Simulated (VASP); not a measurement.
Runs of VASP 6.6.1 on GaSe. The structure is hexagonal, space group P6_3/mmc (No. 194). Conventional cell: a = 3.742 Å, b = 3.742 Å, c = 15.919 Å, α = 90.00°, β = 90.00°, γ = 120.00°. Se (site symmetry 3m) has 3 Ga at 2.48 Å as nearest neighbours. Ga (site symmetry 3m) is surrounded by 1 Ga at 2.32 Å and 3 Se at 2.48 Å. 

| level | gap on the mesh (eV) | pressure (GPa) | largest force (eV/Å) |
| --- | --- | --- | --- |
| PBE | 1.20 | 3.2 | 1.23 |
| BLYP | 1.17 | 6.6 | 1.21 |
| revPBE | 1.31 | (c) | (a) |
| PBEsol | 1.10 | 0.2 | (d) |
| RPBE | 1.34 | 5.1 | (b) |

Alike in all rows: task band structure; potentials or basis VASP PAW PBE potentials, release 64 (Se, Ga_d); no spin polarisation; cell as given; k mesh 6 × 6 × 2; cutoff (eV) 520; smearing fermi-dirac 0.05 eV.

Task: Estimate the missing entries.

Result: (a) 1.24; (b) 1.25; (c) 4.6; (d) 1.22.

Caveats: this functional lacks dispersion, which binds the layers, so the pressure and a relaxed spacing across them are unreliable; the PAW data sets were made with another functional, which shifts forces and pressure a little (some runs); forces of over 1 eV/Å show positions far from the minimum, so gaps and moduli don't describe the material at rest (some runs).

A k mesh can miss the band edges, and the runs leave out spin-orbit coupling on Ga, Se.

Wall time of the runs with 8 atoms in the input: RPBE band structure, 11 min; PBE band structure, 12 min; PBEsol band structure, 12 min; BLYP band structure, 13 min; revPBE band structure, 13 min. They ran on one MPI rank of AMD EPYC 9R45 (Zen 5). Launch command: `mpirun -np 1 vasp_std > vasp.out`. Each time covers all that its run computed. The hosts were shared with other jobs, which can slow a run.
